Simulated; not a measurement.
ZnAg: strain and displacement

```
CELL_PARAMETERS angstrom
3.14234 0.00000 0.00000
0.00000 3.14234 0.00000
0.00000 0.00000 3.14234
ATOMIC_POSITIONS crystal
Zn 0.50000 0.50000 0.50000
Ag 0.00000 0.00000 0.00000
```

Atom numbers follow the list: Zn1, Ag2.

Structure from Materials Project entry mp-1912 (possibly hypothetical), not relaxed further.

Computed with an electronic-structure code, DFT, r2SCAN, all-electron LAPW, scalar-relativistic.

Sampling and basis: a Γ-centred 12×12×12 k mesh, Fermi–Dirac smearing of 0.05 eV, basis error target 0.25 meV/atom, no spin polarisation.

The unchanged cell is at 0.01 GPa.

In a metal, stresses and small energies carry noise from the k mesh.

x, y and z are the Cartesian axes of the cell as listed; fractional coordinates follow a strain, and an engineering shear is twice the off-diagonal strain component.

(1) One change gave: energy change +1 meV/atom; stress change (xx, yy, zz, yz, xz, xy) -0.15, -0.15, 0.23, 0.00, 0.00, 0.00 GPa, compression positive. Which change was it?
A. atom 1 (Zn) moved by (0.0000, 0.0000, 0.0300) Å
B. equal xy, yz and zx engineering shear strains of -1 %
C. z strained by -3 % at fixed volume

## Answers

(1) C. For equal xy, yz and zx engineering shear strains of -1 %: energy change under 1 meV/atom; stress change (xx, yy, zz, yz, xz, xy) 0.03, 0.03, 0.03, 0.60, 0.60, 0.60 GPa, compression positive. For atom 1 (Zn) moved by (0.0000, 0.0000, 0.0300) Å: energy change under 1 meV/atom; stress change (xx, yy, zz, yz, xz, xy) 0.05, 0.05, 0.01, 0.00, 0.00, 0.00 GPa, compression positive; change of the force on Zn1 (0.000, 0.000, -0.106) eV/Å.

Run times: 4 timed runs behind this (inputs of 2 atoms) took 23 to 62 s of wall time each, on one thread (processor not recorded). The program was a development build.
